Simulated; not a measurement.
LiSi: relaxation of cell and atoms with PBEsol

The system is LiSi.

```
Si Li
1.0
     0.00000    3.11061    3.11061
     3.11061    0.00000    3.11061
     3.11061    3.11061    0.00000
Si Li
2 2
Direct
  0.50000 0.50000 0.50000
  0.75000 0.75000 0.75000
  0.25000 0.25000 0.25000
  0.00000 0.00000 0.00000
```

The cell comes from a database or a generator and needn't be the stable form of this composition.

```yaml
Program: an electronic-structure code
Task: relaxation of cell and atoms
Functional: PBEsol
Potentials_or_basis: built-in PAW
Cutoff: "420 eV (not typed: the program's choice for these potentials)"
k_mesh: 5 × 5 × 5
Occupations: fermi-dirac, width 0.05 eV
Spin: no spin polarisation
```

The relaxed volume is 14.06 Å³/atom, the relaxed cell is a = 4.301 Å, b = 4.301 Å, c = 4.301 Å, α = 60.00°, β = 60.00°, γ = 60.00° and the space group after relaxing (to 0.05 Å) is Fd-3m (No. 227). The energy gained by relaxing is 10.1 meV/atom, the ionic steps are 5 and the pressure after relaxing is 0.0 GPa. The band gap on the k mesh is none (metal or under the smearing width).

The path:
```csv
step,energy change (eV),largest force (eV/Å),volume (Å³)
1,0.0000,0.0000,60.20
2,-0.0401,0.0000,56.70
3,-0.0408,0.0000,56.16
4,-0.0408,0.0000,56.24
5,-0.0405,0.0000,56.24
```

Final structure:
```
CELL_PARAMETERS angstrom
0.00000 3.04093 3.04093
3.04093 0.00000 3.04093
3.04093 3.04093 0.00000
ATOMIC_POSITIONS crystal
Si 0.50000 0.50000 0.50000
Si 0.75000 0.75000 0.75000
Li 0.25000 0.25000 0.25000
Li 0.00000 0.00000 0.00000
```

Levels at points of the mesh, in eV from the Fermi level:
| k point | band 3 | band 4 | band 5 | band 6 | band 7 | band 8 | band 9 | band 10 | band 11 |
| --- | --- | --- | --- | --- | --- | --- | --- | --- | --- |
| (0.00, 0.00, 0.00) | -11.68 | -1.62 | -1.62 | -1.62 | -1.32 | -0.47 | -0.47 | -0.47 | 4.07 |

Run time: 2.3 s on 2 threads of Intel(R) Xeon(R) Processor @ 2.70GHz (shared host), peak memory 0.33 GiB.

Caveat: the plane-wave basis is chosen anew once the cell has moved, so the energies of steps on either side of that aren't comparable; the PAW data sets come from PBE, with cores solved anew for the run's functional, which leaves a small shift of forces and pressure.
